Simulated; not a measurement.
A surface is cut from this relaxed crystal of InSb:

```cif
data_structure
_symmetry_space_group_name_H-M 'P6_3mc'
_symmetry_Int_Tables_number 186
_cell_length_a 4.5970
_cell_length_b 4.5970
_cell_length_c 7.5667
_cell_angle_alpha 90.000
_cell_angle_beta 90.000
_cell_angle_gamma 120.000
_cell_volume 138.48
loop_
_atom_site_label
_atom_site_type_symbol
_atom_site_symmetry_multiplicity
_atom_site_Wyckoff_symbol
_atom_site_fract_x
_atom_site_fract_y
_atom_site_fract_z
_atom_site_occupancy
In1 In 2 b 0.66667 0.33333 0.98798 1
Sb1 Sb 2 b 0.66667 0.33333 0.36202 1
```

Miller indices refer to the conventional cell of Cmc2_1 (No. 36), a = 4.596 Å, b = 7.964 Å, c = 7.567 Å, α = 90.00°, β = 90.00°, γ = 90.00°.

The calculation used DFT PBEsol, scalar-relativistic, plane waves, PAW. Cutoff 420 eV, Gaussian smearing of 0.10 eV, no spin polarisation. A dipole correction acts along the normal.

A relaxed slab with low-index faces, about a nanometre thick, has these properties:

- Surface energy (mean of both faces): 0.79 J/m²
- Work function: 5.41 eV (top), 3.56 eV (bottom)
- Dipole of the slab along +c, per cell: -0.19 e·Å

Problem. Which low-index plane was cut, and which atoms end it?

Solution. The (001) plane, with Sb in the top plane and In in the bottom one as cut, before relaxation. The planes from bottom to top: In, Sb, In, Sb, In, Sb, In, Sb.

Spin-orbit coupling is left out, which matters for the bands of heavy elements.

The reference crystal is a form of InSb, which isn't its usual structure.

Wall time of the runs, where recorded: PBEsol single point (2 runs, 4 to 8 atoms), 33 s to 1.7 min each on one thread; PBEsol cell relaxation (4 atoms), 72 s on 4 threads; PBEsol relaxation (8 atoms), 8.7 min on one thread. They ran on Intel Xeon Platinum 8259CL (Skylake/Cascade Lake). Each time covers all that its run computed. The hosts were shared, so the times are rough. The program was a development build.
